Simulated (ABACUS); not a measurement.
Ta2C under changes of volume

One of the cells (13.774 Å³/atom); the others are scaled copies at fixed shape and fractional positions:

```
CELL_PARAMETERS angstrom
3.10590 0.00000 0.00000
-1.55295 2.68979 0.00000
0.00000 0.00000 4.94640
ATOMIC_POSITIONS crystal
Ta 0.66667 0.33333 0.74799
Ta 0.33333 0.66667 0.25201
C 0.00000 0.00000 0.00000
```

| Item | Value |
| --- | --- |
| Program | ABACUS 3.10.1 |
| Functional | PBE |
| Potentials or basis | PseudoDojo NC SR 0.4.1 PBE standard |
| Cutoff | 1361 eV |
| Density cutoff | 5442 eV |
| Basis | TZDP LCAO (the cutoffs set its grid) |
| k mesh | 10 × 10 × 6 |
| Occupations | fermi-dirac, width 0.05 eV |
| Spin | no spin polarisation |

| volume (Å³/atom) | energy over the lowest point (meV/atom) | pressure (GPa) | largest force (eV/Å) |
| --- | --- | --- | --- |
| 12.948 | 73.52 | 24.6 | 0.854 |
| 13.223 | 37.84 | 17.1 | 0.638 |
| 13.499 | ? | ? | ? |
| 13.774 | 2.23 | 4.1 | 0.256 |
| 14.050 | 0.00 | -1.4 | 0.087 |
| 14.325 | 6.79 | -6.4 | 0.069 |
| 14.601 | 21.72 | -10.9 | 0.213 |

**Question.** What does the run at 13.499 Å³/atom give?

**Answer.** Energy over the lowest point 14.48 meV/atom; pressure 10.3 GPa; largest force 0.439 eV/Å.

Worked out: A Birch-Murnaghan fit of order 3 (a polynomial in V^(-2/3)) to the other rows has its minimum at 13.98 Å³/atom with B0 = V·E''(V) = 273 GPa and B' = 4.3 at fixed shape and positions, which overstates the stiffness. It gives 14.44 meV/atom at 13.499 Å³/atom, against the run's 14.48, and -dE/dV = 10.2 GPa, against 10.3.

Energies are extrapolated to zero smearing.

Caveats: the atomic orbitals were generated for these runs and aren't a published set; the basis of atomic orbitals isn't converged, which shifts pressures, moduli and gaps.

Time and hardware: 7 timed runs behind this (PBE equation of state; inputs of 3 atoms) needed 9.9 to 12 s of wall time each (median 10 s), on 4 MPI ranks of Intel Xeon Platinum 8581C (Emerald Rapids). Launch command: `OMP_NUM_THREADS=1 mpirun -np 4 abacus > log`. The hosts were shared with other jobs.
